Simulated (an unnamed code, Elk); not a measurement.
**Core levels of Mo**

```yaml
crystal:
  lattice:
    - [-1.57100, 1.57100, 1.57100]
    - [1.57100, -1.57100, 1.57100]
    - [1.57100, 1.57100, -1.57100]
  atoms:
    - { symbol: Mo, position: [0.00000, 0.00000, 0.00000] }
```

The cell is COD entry 9011605, as deposited and not checked against the literature; nothing was relaxed. It is an old determination, and later ones may differ.

Level of theory: DFT, PBE, all-electron APW+lo, Dirac cores, scalar-relativistic bands in Elk 11.2.3 with local patches.

Numerical set-up: a Γ-centred 13×13×13 k mesh, Fermi–Dirac smearing of 0.0272 eV, R·Kmax = 8 on the mean sphere radius, lmax = 10, no spin polarisation; the unnamed code's LAPW agrees with Elk's plain run of this crystal in finding no gap (where the two part, Elk's levels and gaps are left out).

Levels are Kohn–Sham eigenvalues in eV below the Fermi level. Cores are solved by the Dirac equation on point nuclei, without Breit or QED terms; the bands are scalar-relativistic. These are initial-state values: measured binding energies are usually larger (except deep s levels of the heaviest atoms), while splittings and shifts carry over better.

Mo (sphere radius 2.37 bohr, 39.87 e inside): 1s 19810.3, 2s 2794.9, 2p1/2 2570.9, 2p3/2 2464.3, 3s 473.31, 3p1/2 388.07, 3p3/2 370.52, 3d3/2 219.90, 3d5/2 216.58

What are the spin–orbit splittings of the core shells of Mo?

2p 106.6 eV, 3p 17.6 eV, 3d 3.3 eV.

Shifts from these values (positive: deeper below the Fermi level) under changes of the run:

```
               change  Mo 1s (eV)  Mo 3d5/2 (eV)
volume scaled by 1.05       +0.11          +0.09
volume scaled by 0.95       -0.14          -0.12
       functional LDA           ?          +0.09
      functional AM05           ?          +0.06
```

What belongs in the row "functional LDA", column "Mo 1s (eV)"?

-27.70.

Fill in "Mo 1s (eV)" for the row "functional AM05".

-25.63.

Wall time of the runs: unnamed code, 8.2 s. They ran on one thread of Arm Neoverse V1 or Intel Xeon 6975P-C (Granite Rapids), where recorded. Some hosts were shared, and the unnamed code was a development build.
